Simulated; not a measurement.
**SnAu: how the smearing width on a coarse mesh moves the results**

All numbers below come from DFT PBE, scalar-relativistic, plane waves, PAW.

```
CELL_PARAMETERS angstrom
4.31400 0.00000 0.00000
-2.15700 3.73603 0.00000
0.00000 0.00000 5.51200
ATOMIC_POSITIONS crystal
Sn 0.33333 0.66667 0.25000
Sn 0.66667 0.33333 0.75000
Au 0.00000 0.00000 0.00000
Au 0.00000 0.00000 0.50000
```

| Item | Value |
| --- | --- |
| plane-wave cutoff | 420 eV |
| Γ-centred k-mesh | 6×6×4 |
| spin treatment | unpolarised |

The atoms are held and the smearing width on a coarse mesh is swept. Energies are extrapolated to zero smearing and count from the reference run, 12×12×8 Γ-centred mesh, Gaussian smearing 0.1 eV. The cell isn't necessarily relaxed at this level. Spin–orbit coupling is left out. Pressure is positive in compression.

| rule, width (eV) | ΔE (meV/atom) | ΔF, free energy (meV/atom) | P (GPa) |
| --- | --- | --- | --- |
| Gaussian 0.01 | 3.54 | 4.39 | 6.49 |
| Gaussian 0.05 | ? | ? | ? |
| Gaussian 0.1 | 3.08 | 3.09 | 6.53 |
| Gaussian 0.2 | 3.02 | 0.59 | 6.63 |
| Gaussian 0.4 | 3.66 | -10.1 | 6.76 |

Question: Fill in the withheld rows.

Answer: The withheld rows:

```json
{"rule, width (eV)": "Gaussian 0.05", "ΔE (meV/atom)": "3.31", "ΔF, free energy (meV/atom)": "3.86", "P (GPa)": "6.50"}
```

Cost: 5 runs of about 0.17 core-minutes in all, on Intel Xeon 6975P-C (Granite Rapids) (shared hosts).